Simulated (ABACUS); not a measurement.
The system is ScRu3C.

```
Ru Sc C
1.0
     4.06131    0.00000    0.00000
     0.00000    4.06131    0.00000
     0.00000    0.00000    4.06131
Ru Sc C
3 1 1
Direct
  0.50000 0.50000 0.00000
  0.50000 0.00000 0.50000
  0.00000 0.50000 0.50000
  0.00000 0.00000 0.00000
  0.50000 0.50000 0.50000
```

The cell comes from a database or a generator and needn't be the stable form of this composition.

- Program: ABACUS 3.10.1
- Task: single point
- Functional: PBE
- Potentials or basis: PseudoDojo NC SR 0.4.1 PBE standard
- Cutoff: 1143 eV
- Density cutoff: 4572 eV
- Basis: plane waves
- k mesh: 7 × 7 × 7
- Occupations: fermi-dirac, width 0.05 eV
- Spin: no spin polarisation

On this cell: pressure 2.8 GPa; largest force zero by symmetry; band gap on the k mesh none (metal or under the smearing width).

The same run follows on a disturbed copy (atoms moved at random, drawn with an rms of 0.05 Å):

```
CELL_PARAMETERS angstrom
4.06131 0.00000 0.00000
0.00000 4.06131 0.00000
0.00000 0.00000 4.06131
ATOMIC_POSITIONS crystal
Ru 0.50007 0.49811 0.00176
Ru 0.51072 0.01096 0.50460
Ru 0.99476 0.50327 0.51153
Sc 0.98131 0.00453 0.00201
C 0.50527 0.50979 0.51025
```

Problem. What does the disturbed cell give?

Solution. The energy (extrapolated to zero smearing) moves by +13.6 meV/atom; pressure 3.5 GPa; largest force 0.775 eV/Å; band gap on the k mesh none (metal or under the smearing width).

Forces on the atoms (eV/Å):
```
Ru  -0.253  0.230  0.581
Ru  -0.536 -0.376 -0.064
Ru   0.729  0.094 -0.243
Sc   0.616 -0.034  0.141
C   -0.557  0.086 -0.415
```

Stress tensor (GPa, compression positive):
```
 3.70  0.11 -0.12
 0.11  3.27  0.05
-0.12  0.05  3.44
```

Caveats: there are fewer bands than atomic start orbitals, so a level may be missed at k points of high symmetry.

Cost: of two timed runs behind this (PBE single point; inputs of 5 atoms), the shorter took 23 s of wall time and the longer 3 min, on 4 MPI ranks of AMD EPYC 7R43 (Zen 3). Launch command: `OMP_NUM_THREADS=1 mpirun -np 4 abacus > log`. The hosts were shared with other jobs, which can slow a run.
